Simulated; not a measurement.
# ZrS2: the effect of functional

ZrS2:

```
Zr S
1.0
     3.69138    0.00000    0.00000
    -1.84569    3.19683    0.00000
     0.00000    0.00000    6.04108
Zr S
1 2
Direct
  0.00000 0.00000 0.00000
  0.33333 0.66667 0.23791
  0.66667 0.33333 0.76209
```

The cell is a database's computed one.

Alike in all runs:

- Program: an electronic-structure code
- Task: band structure
- Potentials or basis: all-electron LAPW, scalar-relativistic
- Basis error allowed: 0.002 eV/atom
- k mesh: 8 × 8 × 5
- Occupations: fermi-dirac, width 0.05 eV
- Spin: no spin polarisation

```tsv
functional	cutoff	gap on the mesh (eV)	pressure (GPa)	largest force (eV/Å)
PBE	201 eV (chosen from the basis error)	1.05	0.5	0.05
LDA	200 eV (chosen from the basis error)	0.94	-4.5	0.30
PBEsol	201 eV (chosen from the basis error)	0.98	-2.5	0.15
r2SCAN	201 eV (chosen from the basis error)	?	?	?
```

Problem. What does the run with functional r2SCAN give?

Solution. gap on the mesh 1.36 eV; pressure 0.0 GPa; largest force 0.02 eV/Å.

Caveats: this functional lacks dispersion, which binds the layers, so the pressure and a relaxed spacing across them are unreliable (some runs).

Wall-clock times with 3 atoms in the input: LDA band structure, 13 s; PBEsol band structure, 13 s; PBE band structure, 14 s; r2SCAN band structure, 14 s. They ran on 2 threads of Arm Neoverse V1 or Arm Neoverse V2. Each time covers all that its run computed. The hosts were shared, so the times are rough. The program was a development build.
